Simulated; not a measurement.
CsCuO

```
Cs Cu O
1.0
     2.94950   -5.11900    0.00000
     2.94950    5.11900    0.00000
     0.00000    0.00000    5.08600
Cs Cu O
2 2 2
Direct
  0.67150 0.32850 0.75000
  0.32850 0.67150 0.25000
  0.00000 0.00000 0.50000
  0.00000 0.00000 0.00000
  0.12610 0.87390 0.75000
  0.87390 0.12610 0.25000
```

Atom numbers follow the list: Cs1, Cs2, Cu3, Cu4, O5, O6.

The cell is COD entry 1536958, as deposited and not checked against the literature; nothing was relaxed.

Spin–orbit coupling is left out, though it moves levels of the heavy atoms by tenths of an eV or more.

All numbers are computed: DFT, PBE, all-electron LAPW, scalar-relativistic; DFT, PBE, PAW with the program's default frozen-core files, scalar-relativistic.

For LAPW: a Γ-centred 6×6×6 k mesh, Fermi–Dirac smearing of 0.08 eV, basis error target 0.5 meV/atom, no spin polarisation. PAW takes a cutoff of 420 eV at this cell. The runs share mesh, smearing and spin set-up. Values come from LAPW unless marked.

```json
{"Pressure at this cell": "2.00 GPa", "Band gap": "1.11 eV", "Stress xx, yy, zz (compression positive)": "2.11, 2.08, 1.81 GPa", "Largest force": "0.0159 Ry/bohr on O5", "Löwdin charges (with 0.46 e of the cell spilling out of the atomic basis, so their sizes and signs hang on that basis)": "Cs1 0.81, Cu3 0.51, O5 -1.09 e", "Bader charges (from the PAW run)": "Cs1 +0.78, Cu3 +0.38, O5 -1.16 e", "Volume per atom": "25.60 Å³"}
```

Of two timed runs behind this (inputs of 6 atoms), the shorter needed 60 s of wall time and the longer 5.7 min, on 2 threads (processor not recorded). The program was a development build.
